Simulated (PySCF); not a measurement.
A run of PySCF 2.14.0:

Contents of run.py:

```python
import json
import numpy as np
from pyscf.pbc import gto, scf, dft, df

cell = gto.Cell()
cell.basis = {'In': 'DZVP-MOLOPT-SR-GTH-q13', 'P': 'DZVP-MOLOPT-SR-GTH-q5'}
cell.pseudo = {'In': 'GTH-PBE-q13', 'P': 'GTH-PBE-q5'}
cell.fromfile('InP.xyz')
cell.ke_cutoff = 93  # hartree
cell.exp_to_discard = 0.02
cell.precision = 1e-08
cell.space_group_symmetry = True
cell.symmorphic = False
cell.max_memory = 5880  # MB
cell.verbose = 4
cell.build()

res = {}
kpts = cell.make_kpts([7, 7, 4], space_group_symmetry=True, time_reversal_symmetry=True)
cell.space_group_symmetry = False  # the mesh holds the operations; no search on the supercells of the integral code
mf = dft.KRKS(cell, kpts, xc='pbesol')
mf = mf.multigrid_numint()
mf = mf.smearing(sigma=0.00183747, method='fermi')  # hartree
mf.conv_tol = 1e-07
mf.max_cycle = 60

mf.kernel()
res.update(converged=bool(mf.converged), e_tot=mf.e_tot, nelec=cell.nelectron, nao=cell.nao, mesh=list(map(int, cell.mesh)), a=cell.lattice_vectors().tolist(), coords=cell.atom_coords().tolist(),
           mo_energy=[np.real(x).tolist() for x in mf.mo_energy], mo_occ=[np.real(x).tolist() for x in mf.mo_occ])
res.update(e_free=mf.e_free, e_zero=mf.e_zero)
res.update(kpts=kpts.kpts_scaled_ibz.tolist(), weights=kpts.weights_ibz.tolist())
res['parts'] = {k: float(np.real(v)) for k, v in mf.scf_summary.items() if np.isscalar(v)}
json.dump(res, open('results.json', 'w'))
if not mf.converged:
    raise SystemExit('SCF not converged')

print('levels (eV)')
for i, kp in enumerate(res['kpts'][:40]):
    print('k %7.4f %7.4f %7.4f  ' % tuple(kp), ' '.join('%.3f' % (x * 27.211386) for x in res['mo_energy'][i][:23]))

mf = mf.to_khf()  # unfold to the whole mesh
kpts = mf.kpts
# Mulliken populations
dm, s = np.asarray(mf.make_rdm1()), np.asarray(mf.get_ovlp())
sites = cell.aoslice_by_atom()[:, 2:]
tot = np.einsum('kij,kji->i', dm, s).real / len(kpts)
res['mulliken'] = [cell.atom_charge(i) - tot[a0:a1].sum() for i, (a0, a1) in enumerate(sites)]
print('Mulliken charges', np.round(res['mulliken'], 5))

# density of states, Gaussians of 0.15 eV
e = np.asarray(mf.mo_energy).real.reshape(1, -1) * 27.211386
ef = mf.get_fermi()
ef = np.max(ef) * 27.211386
x = np.arange(-15, 10.01, 0.1) + round(ef, 1)
dos = np.exp(-((x[:, None, None] - e) / 0.15) ** 2 / 2).sum(-1).T / (0.15 * np.sqrt(2 * np.pi) * len(kpts)) * 2
res.update(dos_e=x.tolist(), dos=dos.tolist())
for a, b in zip(x[::5], dos.T[::5]):
    print('%8.2f' % a, ' '.join('%9.4f' % y for y in b))

# density on a uniform mesh
grids = dft.gen_grid.UniformGrids(cell)
grids.mesh = [23, 23, 37]
grids.build()
ni = dft.numint.KNumInt()
rho = [ni.get_rho(cell, x, grids, kpts) for x in [dm]]
np.save('rho.npy', np.reshape(rho, (-1, *grids.mesh)))
res['done'] = True
json.dump(res, open('results.json', 'w'))
```

The input InP.xyz:

```xyz
4
Lattice="4.1681106533 0.0000000000 0.0000000000 -2.0840553266 3.6096897115 0.0000000000 0.0000000000 0.0000000000 6.8399900700" Properties=species:S:1:pos:R:3 pbc="T T T"
In    -0.0000000002      2.4064598078      0.0013423481
In     2.0840553269      1.2032299037      3.4213373831
P     -0.0000000002      2.4064598078      2.5636607682
P      2.0840553269      1.2032299037      5.9836558032
```

Potentials or basis: DZVP-MOLOPT-SR/GTH-PBE (potentials made for PBE).

Launch:

```sh
$ OMP_NUM_THREADS=4 python -u run.py > log
```

Hardware: 4 threads of AMD EPYC (Zen 3), with other jobs on the host.

**Question.** How long does it take, and how much memory?

**Answer.** It took 25 min on 4 threads of AMD EPYC (Zen 3), on a shared host, peak memory 3.3 GiB. Counts: scf iterations 6, basis 76, k points 24.
